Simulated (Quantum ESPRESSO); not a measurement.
KNbO3:

```xyz
5
Lattice="3.9960 0.0000 0.0000 0.0000 3.9960 0.0000 0.0000 0.0000 4.0630" Properties=species:S:1:pos:R:3 pbc="T T T"
Nb    1.9980    1.9980    2.0315
K     0.0000    0.0000    0.0731
O     0.0000    1.9980    2.1940
O     1.9980    0.0000    2.1940
O     1.9980    1.9980    0.1788
```

Measurements of this composition are mostly on another form, of space group No. 38.

* Program: Quantum ESPRESSO 7.5
* Task: Hubbard U by linear response
* Functional: PBEsol
* Potentials or basis: GBRV 1.5 PBEsol
* Cutoff: 612 eV
* Density cutoff: 4898 eV
* k mesh: 4 × 4 × 4
* Occupations: fermi-dirac, width 0.05 eV
* Spin: no spin polarisation
* Hubbard terms: Nb d U = 8 eV
* Start of the occupations: default
* Hubbard projectors: atomic
* Mixing beta: 0.3
* Most SCF iterations: 120
* SCF threshold: 1e-09 Ry
* q mesh: 2 × 2 × 2

The first run showed a gap, so the response started from a second, tighter run with fixed occupations.

Question: What Hubbard parameters does linear response give?

Answer: U = 2.39 eV on Nb 4d. The values belong to these projectors, potentials and this ground state, and don't carry over to other codes.

Hubbard U from linear response:
| site | manifold | U (eV) |
| --- | --- | --- |
| 1 | Nb-4d | 2.39 |
On the first site the bare response is -0.507 and the screened one -0.229 eV⁻¹.

Eigenvalues of the final occupation matrices:
```csv
site,spin,trace,eigenvalues
Nb 1 4d,each,2.68,0.46 0.49 0.49 0.63 0.63
```

Timing: the Quantum ESPRESSO run behind this (5 atoms in its input) took 3.4 min of wall time on 4 MPI ranks of Intel Xeon Platinum 8488C (Sapphire Rapids). The host was shared with other jobs.
